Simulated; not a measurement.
A run of the program:

File input.yaml:

```yaml
crystal:
  lattice:
    - [3.969049, 0.0, 0.0]
    - [0.0, 3.969049, 0.0]
    - [0.0, 0.0, 3.969049]
  atoms:
    - { symbol: Pb, position: [0.00748, -0.006581, -0.00475] }
    - { symbol: Ti, position: [0.503948, 0.50385, 0.51467] }
    - { symbol: O, position: [-0.00423, 0.505931, 0.503954] }
    - { symbol: O, position: [0.502588, 0.495237, -0.010197] }
    - { symbol: O, position: [0.5044, -0.001763, 0.505422] }
kpoints:
  mp_grid: { grid: [7, 7, 7] }
scf:
  occupations: { method: fermi_dirac, width: 0.05 }
hamiltonian:
  xc: pbe
  pseudopotentials: { kind: all_electron, lapw: { basis_error: 0.001 } }
output:
  forces: true
  stress: true
  eigenvalues: true
  populations: true
```

Potentials or basis: all-electron LAPW, scalar-relativistic.

Command:

```sh
$ dft run input.yaml --threads 4 --pin off --max-ram 12288MiB --backend cpu --events-out ev --progress --plain --runs-dir out
```

Hardware: 4 threads of Intel(R) Xeon(R) Processor @ 2.50GHz (Skylake/Cascade Lake), on a shared host.

**Question.** Estimate the wall time of this run.

**Answer.** Run time: 5.1 min on 4 threads of Intel(R) Xeon(R) Processor @ 2.50GHz (Skylake/Cascade Lake), with other jobs on the host, peak memory 1.8 GiB. Counts: scf iterations 12, plane waves 1309, k points 172, bands 58.
